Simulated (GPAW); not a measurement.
Runs of GPAW 26.7.0 on Se. It takes space group P3_121 (No. 152, trigonal). The conventional cell has a = 4.366 Å, b = 4.366 Å, c = 4.954 Å, α = 90.00°, β = 90.00°, γ = 120.00°. Around Se (site symmetry 2) lie 2 Se at 2.37 Å. 

```tsv
task	level	potentials or basis	spin	cell	k mesh	band path	band points	spin axis theta (degrees)	spin axis phi (degrees)	soc after scf	gap on the mesh (eV)	pressure (GPa)	relaxed volume (Å³/atom)	largest force (eV/Å)
band structure	PBE	GPAW PAW data sets (gpaw-data 1.2.1), pw	SOC, no magnetisation	as given	5 × 5 × 5	GMKGALHA,LM,KH	60	54.7	45	second variation	1.17	2.8	-	0.42
relaxation of cell and atoms	PBE	GPAW PAW data sets (gpaw-data 1.2.1), pw	off	relaxed	7 × 7 × 6	-	-	-	-	-	(b)	0.0	29.65	-
relaxation of cell and atoms	LDA	the program's PAW data sets (release 1.2.1) made for this functional, pw	off	relaxed	7 × 7 × 6	-	-	-	-	-	0.81	0.0	(a)	-
band structure	PBE	GPAW PAW data sets (gpaw-data 1.2.1), pw	off	as given	7 × 7 × 6	GMKGALHA,LM,KH	60	-	-	-	1.21	2.8	-	0.42
band structure	PBEsol	PAW data sets generated in the run's folder for this functional, pw	off	as given	7 × 7 × 6	GMKGALHA,LM,KH	80	-	-	-	1.14	(c)	-	0.31
```

Alike in all rows: cutoff (eV) 600; smearing fermi-dirac 0.05 eV.

Problem. Estimate the missing entries.

Solution. (a) 22.94; (b) 1.18; (c) 0.2.

Caveats: the mesh misses the band edges, which the band path finds closer together (some runs); the real-space grid changes only in steps as the cell moves (some runs); an odd mesh through Γ misses points on the zone boundary, where band edges often lie (some runs); spin-orbit coupling was added after a scalar SCF, so levels and gaps hold it while energy, forces, pressure and moments don't (some runs); this program's spin-orbit splittings come out too wide for heavy elements (some runs); the volume moved by over 15 % at a fixed basis, so the end points are rough (some runs); the volume moved by -16 % from the deposited cell, more than functionals usually miss (some runs).

A k mesh can miss the band edges, and rows without SOC leave out spin-orbit coupling on Se.

Wall time of the runs with 3 atoms in the input: PBE band structure (2 runs), 70 s to 1.7 min each; PBEsol band structure, 2.1 min; LDA cell relaxation, 11 min; PBE cell relaxation, 16 min. They ran on one thread of Arm Neoverse V1. This isn't a like-for-like benchmark. The hosts were shared with other jobs, which can slow a run.
